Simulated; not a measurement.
Space group Pm-3m (No. 221). a = 3.848 Å, b = 3.848 Å, c = 3.848 Å, α = 90.00°, β = 90.00°, γ = 90.00°
| atom | site | symmetry | x | y | z |
| --- | --- | --- | --- | --- | --- |
| Ti | 1a | m-3m | 0.0000 | 0.0000 | 0.0000 |
| Rh | 3c | 4/mm.m | 0.0000 | 0.5000 | 0.5000 |

Equation of state of this TiRh3 structure (not necessarily the ground state), with shape and atoms relaxed at each volume where symmetry leaves them free. It has no gap at any of these volumes. The calculation used DFT PBE, scalar-relativistic, plane waves, PAW.

Plane waves to 420 eV, a k mesh through Γ of 12×12×12 on the computed 4-atom cell and Gaussian smearing (0.10 eV); no spin polarisation.

```
V (Å³/atom) E − E(largest V) (meV/atom) P (GPa)
     12.539                       102.76    39.97
     12.967                        13.72    27.24
     13.394                       -44.14    16.54
     13.821                       -75.81     7.55
     14.249                       -85.46     0.00
     14.676                       -76.62    -6.34
     15.104                       -52.28   -11.66
     15.674                         0.00   -17.41
```

Question: Fit a third-order Birch–Murnaghan equation to E(V).

Answer: V0 = 14.25 Å³/atom, B0 = 230 GPa, B0' = 4.8.

Spin polarisation was left out, and a magnetic state may lie lower.

Wall-clock times with 4 atoms in the input, where recorded: PBE single point (7 runs), 3.7 to 4.5 s each; PBE cell relaxation, 27 s. They ran on one thread of Intel Xeon Platinum 8559C (Emerald Rapids). Each time covers all that its run computed. The hosts were shared, so the times are rough. The program was a development build.
